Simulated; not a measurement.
# CuPd (Cmmm): a series of runs

The runs below take CuPd through band structure, with PBEsol.

Everything below comes from runs of the program. Logs are shortened: lines on timing, memory, paths and dates and some standing lists are left out, and cuts for length are marked.

## (1) The structure

It takes space group Cmmm (No. 65, orthorhombic). The conventional cell has a = 3.035 Å, b = 4.394 Å, c = 4.188 Å, α = 90.00°, β = 90.00°, γ = 90.00°. Pd (site symmetry mmm) has 4 Cu at 2.59 Å and 4 Pd at 2.67 Å as nearest neighbours. Around Cu (site symmetry mmm) lie 4 Pd at 2.59 Å and 4 Cu at 2.67 Å.

The cell comes from a database or a generator and needn't be the stable form of this composition.

## (2) Band structure, PBEsol

input.yaml

```yaml
crystal:
  lattice:
    - [1.517327, -2.19697, 0.0]
    - [1.517327, 2.19697, 0.0]
    - [0.0, 0.0, 4.187999]
  atoms:
    - { symbol: Pd, position: [0.5, 0.5, 0.5] }
    - { symbol: Cu, position: [0.0, 0.0, 0.0] }
kpoints:
  mp_grid: { grid: [11, 11, 7] }
  band_path:
    path:
      - [0.0, 0.0, 0.0]
      - [0.3692477319, 0.3692477319, 0.0]
      - [0.0, 0.5, 0.0]
      - [0.0, 0.5, 0.5]
      - [0.3692477319, 0.3692477319, 0.5]
      - [0.0, 0.0, 0.5]
      - [0.0, 0.0, 0.0]
      - [-0.5, 0.5, 0.0]
    npoints: 6
scf:
  occupations: { method: fermi_dirac, width: 0.05 }
hamiltonian:
  xc: pbesol
  pseudopotentials: { kind: all_electron, lapw: { basis_error: 0.001 } }
output:
  forces: true
  stress: true
  eigenvalues: true
```

Potentials or basis: all-electron LAPW, scalar-relativistic.

On the command line:

```
$ dft run input.yaml --threads 1 --pin off --max-ram 3072MiB --backend cpu --events-out ev --progress --plain --runs-dir out
```

Output:

```text
Warning: RAYON_NUM_THREADS=1 ignored (pool sized by the plan → 1); use --threads N
LAPW: plane waves up to 8.823 Å⁻¹, error target 1.0e-3 eV per atom; small_component_spin mean_spin; Cu in spheres of 1.275 Å, 19 of its electrons in bands, Dirac shells []; Pd in spheres of 1.311 Å, 28 of its electrons in bands, Dirac shells [] (how accurate: hamiltonian.pseudopotentials.lapw.basis_error, Limitations)
Engine: dft, x86_64-unknown-linux-gnu
Pseudopotentials: kind: all_electron
Pseudopotential: Pd, LAPW, valence charge 28, lapw/all_electron/scalar/gaussian/Pd, Koelling and Harmon's equation, gaussian nucleus
Pseudopotential: Cu, LAPW, valence charge 19, lapw/all_electron/scalar/gaussian/Cu, Koelling and Harmon's equation, gaussian nucleus
Functional definition: PBEsol
  exchange = pbesol_x
  correlation = pbesol_c
Crystal: 2 atoms, lattice volume = 27.922 Å³
Basis set: ecut = 296.5898837100422 eV, 329 PW (Γ), exchange–correlation at level 2
Bands: 29, of which v1, the nominal top of the filled ones, is band 24 counted from 1 (23 counted from 0)
Symmetry: 8 space group operations
Space group: Cmmm (ITA 65), of the structure as read, at distance tolerance 3.0e-5 Å
k-points: 144 of 847
Non-local potential: Pd, projectors of the file, none
Non-local potential: Cu, projectors of the file, none
Initial density: superposition of atomic densities (chi_scale 0.1, normalization cell, long waves kept (reshape's long-wave potential 0.00 eV rms))
Initial wavefunctions: plane waves of lowest kinetic energy (no species holds an atomic orbital)
Functional: x = pbesol(κ = 0.804, μ = 0.12345679012345678), c = pbesol(β = 0.046)
iter 1 solved again at ethr=5.12e-3 eV; its pass at ethr=1.00e-1 eV (dr2=2.41e0 eV) is discarded
SCF iter   1: F=—  HF=-182240.531784 eV  |F-HF|=—  |Δ(HF+E_count)|=         —  Δρ=7.64e-2  dr2=2.41e0  ethr=5.12e-3  ⟨swp⟩=2.0  Hψ=27376  notcnv=0
preconditioner: auto → Kerker (q_TF=auto, 2.976 Å⁻¹)  [metal: Δε(μ)=0.010 eV  Ē_g=10.733 eV  σ=0.050 eV  W_gap=0.05  n_scr=16 (ndim 8)  ℏωp=32.2 eV  f_vac=0.000  D(μ)=1.92/eV (n_scr^D=22)]
iter 2 solved again at ethr=4.70e-4 eV; its pass at ethr=5.12e-3 eV (dr2=2.21e-1 eV) is discarded
SCF iter   2: F=—  HF=-182239.435266 eV  |F-HF|=—  |Δ(HF+E_count)|=    1.10e0  Δρ=2.13e-2  dr2=2.21e-1  ethr=4.70e-4  ⟨swp⟩=2.0  Hψ=20977  notcnv=0
SCF iter   3: F=—  HF=-182238.413289 eV  |F-HF|=—  |Δ(HF+E_count)|=    1.02e0  Δρ=1.61e-2  dr2=8.13e-2  ethr=4.70e-4  ⟨swp⟩=2.5  Hψ=11980  notcnv=0
SCF iter   4: F=—  HF=-182238.438234 eV  |F-HF|=—  |Δ(HF+E_count)|=         —  Δρ=1.32e-2  dr2=1.25e-1  ethr=1.73e-4  ⟨swp⟩=2.0  Hψ=12345  notcnv=0
the basis was enlarged: its passes take 130.4 KiB over the memory plan, 1 of 1 planned eigensolver slots
SCF iter   5: F=—  HF=-182238.383227 eV  |F-HF|=—  |Δ(HF+E_count)|=   5.50e-2  Δρ=4.92e-3  dr2=9.90e-3  ethr=1.73e-4  ⟨swp⟩=2.0  Hψ=11629  notcnv=0
SCF iter   6: F=—  HF=-182238.383911 eV  |F-HF|=—  |Δ(HF+E_count)|=   6.84e-4  Δρ=3.23e-3  dr2=7.79e-3  ethr=2.11e-5  ⟨swp⟩=2.0  Hψ=11850  notcnv=0
SCF iter   7: F=—  HF=-182238.382446 eV  |F-HF|=—  |Δ(HF+E_count)|=   1.46e-3  Δρ=8.50e-4  dr2=5.59e-4  ethr=1.66e-5  ⟨swp⟩=2.0  Hψ=11523  notcnv=0
SCF iter   8: F=—  HF=-182238.382343 eV  |F-HF|=—  |Δ(HF+E_count)|=   1.03e-4  Δρ=2.21e-4  dr2=1.47e-5  ethr=1.19e-6  ⟨swp⟩=2.0  Hψ=11848  notcnv=0
SCF iter   9: F=—  HF=-182238.382337 eV  |F-HF|=—  |Δ(HF+E_count)|=   6.84e-6  Δρ=9.95e-5  dr2=9.50e-6  ethr=3.13e-8  ⟨swp⟩=2.0  Hψ=11848  notcnv=0
SCF iter  10: F=—  HF=-182238.382335 eV  |F-HF|=—  |Δ(HF+E_count)|=   1.87e-6  Δρ=4.76e-5  dr2=2.16e-6  ethr=2.02e-8  ⟨swp⟩=2.0  Hψ=11848  notcnv=0
SCF iter  11: F=—  HF=-182238.382334 eV  |F-HF|=—  |Δ(HF+E_count)|=   4.60e-7  Δρ=1.35e-5  dr2=1.05e-7  ethr=4.59e-9  ⟨swp⟩=2.0  Hψ=11848  notcnv=0
SCF iter  12: F=-182238.382334 eV  HF=-182238.382334 eV  |F-HF|=3.61e-8  |Δ(HF+E_count)|=   1.11e-7  Δρ=6.71e-6  dr2=1.31e-8  ethr=2.24e-10  ⟨swp⟩=2.0  Hψ=11848  notcnv=0
SCF 1 converged in 12 iterations: F = -182238.382334 eV  dr2 = 1.31e-8
NSCF: frozen V_eff on 43 k-points
SCF converged after 12 iterations
Free energy (F): -182238.382334 eV
Harris-Foulkes:  -182238.382334 eV  (|F-HF|=3.61e-8)
Internal energy: -182238.372116 eV  (E = F + TS)
E sigma→0 (E₀):  -182238.377225 eV
Entropy (-TS):   -0.010218 eV (-5.109 meV/atom)
Fermi energy:    17.751220 eV
--- Per-component energies (eV) ---
  E_band       = -3558.877472
  E_kinetic    = 188977.810395
  E_xc         = -5658.493305
  E_electrostatic = -365557.689206  (all electrons and nuclei)
  E_smearing   = -0.010218  (= −TS)
  E_closure    = 0.000000  (closes the sum)
  E_atoms      = -182229.607671  (free atoms, spherical and without spin; not in F)
  Σ components = -182238.382334   (vs F -182238.382334, Δ=0.00e0)
  Basis errors (estimates in eV, not in F): energy 2.8e-4 per atom: plane waves 2.5e-4 (1.3e-4 summed), levels above the bands 9.8e-110, relativity 1.4e-8, radial functions 3.1e-5, core shells 2.5e-7; eigenvalues (radial functions only) 2.6e-6; not estimated: angular momenta, meshes, grids; target (lapw.basis_error) 1.0e-3; muffin-tin radii Cu 1.275 Å, Pd 1.311 Å
--- Forces (eV/Å), atoms counted from 1 ---
  atom   1  Pd    -0.00000000     0.00000000     0.00000000
  atom   2  Cu     0.00000000     0.00000000     0.00000000
  max |Σ_I F_I| component: 3.94e-31 eV/Å
--- Stress (GPa, compression-positive) ---
       -8.387802      -0.000000      -0.000000
       -0.000000      -8.834954       0.000000
       -0.000000       0.000000      -8.132215
  P = ⅓ Tr σ = -8.4517 GPa (-84.517 kbar)
--- Band table (eV; the first three rows and the last of 144) ---
  k-point 0: bands = ["-306.4525", "-306.4389", "-306.4266", "-306.4202", "-306.4127", "-93.6977", "-66.0916", "-51.2416", "-51.2293", "-51.1907", "-31.8092", "-31.7304", "-31.6504", "10.0518", "13.0144", "14.1446", "15.1041", "15.2919", "15.5360", "16.3320", "16.3447", "16.7914", "17.0982", "17.7856", "18.8030", "24.5032", "33.1402", "34.0443", "38.7967"]
  k-point 1: bands = ["-306.4525", "-306.4389", "-306.4266", "-306.4202", "-306.4127", "-93.6977", "-66.0916", "-51.2415", "-51.2293", "-51.1907", "-31.8097", "-31.7305", "-31.6504", "10.2529", "13.0243", "14.1747", "15.2091", "15.3101", "15.4993", "16.2888", "16.3412", "16.7308", "17.0902", "17.6216", "17.9339", "25.7043", "33.3665", "34.4272", "38.0727"]
  k-point 2: bands = ["-306.4525", "-306.4389", "-306.4266", "-306.4202", "-306.4127", "-93.6977", "-66.0916", "-51.2414", "-51.2293", "-51.1907", "-31.8108", "-31.7306", "-31.6504", "10.8324", "12.9665", "14.2492", "15.3366", "15.4102", "15.5101", "16.1506", "16.3336", "16.4926", "16.6109", "17.0724", "17.1919", "28.2070", "34.0183", "35.4936", "36.9937"]
  k-point 143: bands = ["-306.4525", "-306.4389", "-306.4266", "-306.4202", "-306.4127", "-93.6928", "-66.0378", "-51.2468", "-51.2358", "-51.2335", "-32.0284", "-31.8810", "-31.7532", "13.1523", "13.6805", "14.6080", "15.0436", "15.2713", "15.9720", "16.0247", "16.4611", "16.7510", "18.1890", "20.8151", "22.1024", "23.7917", "26.3823", "29.2097", "31.3303"]
```

Wall time 2.2 min (1 thread of Intel Xeon at 2.50GHz (Skylake/Cascade Lake), shared host); peak memory 0.62 GiB.

Results:

```
Free energy             : -182238.3823 eV
Pressure                : -8.5 GPa
Band gap along the path : none (metal or under the smearing width)
```

Levels at the corners of the path, in eV from the Fermi level:
| point | band 20 | band 21 | band 22 | band 23 | band 24 | band 25 | band 26 | band 27 |
| --- | --- | --- | --- | --- | --- | --- | --- | --- |
| Γ | -1.42 | -1.41 | -0.96 | -0.65 | 0.03 | 1.05 | 6.75 | 15.39 |
| X | -1.15 | -1.15 | -0.96 | -0.70 | 3.50 | 3.77 | 5.81 | 10.78 |
| S | -1.57 | -1.28 | -1.05 | -0.33 | 0.86 | 2.83 | 9.22 | 9.86 |
| R | -0.92 | -0.64 | -0.49 | 0.31 | 0.35 | 1.10 | 5.46 | 7.00 |
| A | -1.17 | -1.12 | -0.72 | -0.65 | 5.13 | 5.93 | 6.67 | 7.26 |
| Z | -1.67 | -1.61 | -1.42 | -1.29 | -1.25 | -0.70 | 13.91 | 16.35 |
| Γ | -1.42 | -1.41 | -0.96 | -0.65 | 0.03 | 1.05 | 6.75 | 15.39 |
| Y | -0.95 | -0.37 | -0.25 | 0.31 | 0.56 | 5.64 | 8.36 | 8.45 |

## (3) Band structure, PBEsol

input.yaml: that of step 2 with these lines changed.

```diff
@@ -25,3 +25,6 @@
   xc: pbesol
-  pseudopotentials: { kind: all_electron, lapw: { basis_error: 0.001 } }
+  pseudopotentials:
+    kind: all_electron
+    lapw: { basis_error: 0.001 }
+    relativity: none
 output:
```

Potentials or basis: all-electron LAPW, non-relativistic.

On the command line:

```
$ dft run input.yaml --threads 1 --pin off --max-ram 3072MiB --backend cpu --events-out ev --progress --plain --runs-dir out
```

Wall time 2.4 min (1 thread of Intel Xeon at 2.50GHz (Skylake/Cascade Lake), shared host); peak memory 0.61 GiB.

Results (log left out):

| Item | Value |
| --- | --- |
| Free energy | -178961.4515 eV |
| Pressure | -2.0 GPa |
| Band gap along the path | none (metal or under the smearing width) |

Stress tensor (GPa, compression positive):
```
-1.45  0.00  0.00
 0.00 -2.42  0.00
 0.00  0.00 -2.05
```

Levels at the corners of the path, in eV from the Fermi level:
| point | band 20 | band 21 | band 22 | band 23 | band 24 | band 25 | band 26 | band 27 |
| --- | --- | --- | --- | --- | --- | --- | --- | --- |
| Γ | -1.51 | -1.51 | -1.06 | -0.78 | -0.09 | 1.27 | 7.24 | 15.49 |
| X | -1.25 | -1.24 | -1.07 | -0.81 | 3.53 | 4.04 | 6.23 | 10.96 |
| S | -1.66 | -1.38 | -1.17 | -0.43 | 1.02 | 2.88 | 9.59 | 10.05 |
| R | -1.03 | -0.76 | -0.59 | 0.23 | 0.43 | 1.41 | 5.65 | 7.72 |
| A | -1.27 | -1.21 | -0.80 | -0.75 | 5.26 | 5.92 | 6.97 | 7.43 |
| Z | -1.75 | -1.71 | -1.52 | -1.38 | -1.36 | -0.82 | 14.06 | 16.63 |
| Γ | -1.51 | -1.51 | -1.06 | -0.78 | -0.09 | 1.27 | 7.24 | 15.49 |
| Y | -1.06 | -0.48 | -0.37 | 0.43 | 0.49 | 6.00 | 8.60 | 8.67 |

Caveat: relativity is left out, which matters for the heavier elements.
